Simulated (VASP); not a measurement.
PtRh:

```
CELL_PARAMETERS angstrom
1.37026 0.79112 4.47624
-1.37026 0.79112 4.47624
0.00000 -1.58224 4.47624
ATOMIC_POSITIONS crystal
Rh 0.50000 0.50000 0.50000
Pt 0.00000 0.00000 0.00000
```

The cell comes from a database or a generator and needn't be the stable form of this composition.

Base run:

* Program: VASP 6.6.1
* Functional: PBE
* Potentials or basis: VASP PAW PBE potentials, release 64 (Rh_pv, Pt)
* Cutoff: 520 eV
* k mesh: 14 × 14 × 14
* Occupations: fermi-dirac, width 0.03 eV
* Spin: no spin polarisation

Its results: band gap on the k mesh none (metal or under the smearing width); pressure 5.0 GPa.

Problem. The run is repeated on the same cell with these changes: functional from PBE to r2SCAN; further incar settings from ALGO = Fast; EDIFF = 1e-08; NBANDS = 20 to ALGO = Normal; EDIFF = 1e-08; NBANDS = 20. What comes out?

Solution. Band gap on the k mesh none (metal or under the smearing width); pressure 0.2 GPa.

Caveats: the PAW data sets were made with another functional, which shifts forces and pressure a little (some runs).

Timing: of two timed runs behind this (inputs of 2 atoms), the shorter took 7.2 min of wall time and the longer 18 min, on one MPI rank of Intel Xeon Platinum 8488C (Sapphire Rapids). Launch command: `mpirun -np 1 vasp_std > vasp.out`. The hosts were shared with other jobs.
